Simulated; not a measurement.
**ZnS under strain**

Theory: DFT r2SCAN, scalar-relativistic, plane waves, PAW. Settings: 500 eV cutoff, 6×6×4 k-mesh, Gaussian smearing of 0.02 eV, no spin polarisation.

Reference structure (relaxed):

```
CELL_PARAMETERS angstrom
3.80652 0.00000 0.00000
-1.90326 3.29654 0.00000
0.00000 0.00000 6.24480
ATOMIC_POSITIONS crystal
Zn 0.33333 0.66667 0.00034
Zn 0.66667 0.33333 0.50034
S 0.33333 0.66667 0.37466
S 0.66667 0.33333 0.87466
```

Deformation: c alone is stretched, the rest of the cell is held and the atoms relax, all within the symmetry that the strain leaves. Energies are extrapolated to zero smearing. Gaps are generalised Kohn–Sham gaps over the whole zone.

(1) Give the structure at +3.0 %.

Results:

(1)
```
CELL_PARAMETERS angstrom
3.80652 0.00000 0.00000
-1.90326 3.29654 0.00000
0.00000 0.00000 6.43215
ATOMIC_POSITIONS crystal
Zn 0.33333 0.66667 0.00253
Zn 0.66667 0.33333 0.50253
S 0.33333 0.66667 0.37247
S 0.66667 0.33333 0.87247
```
Space group P6_3mc (186), 8.1 meV/atom over the relaxed crystal.

Cost: 14 of the runs behind this (inputs of 4 atoms) took 10 to 37 s of wall time each (median 24 s), on one thread of Arm Neoverse V1. The hosts were shared with other jobs. The program was a development build.
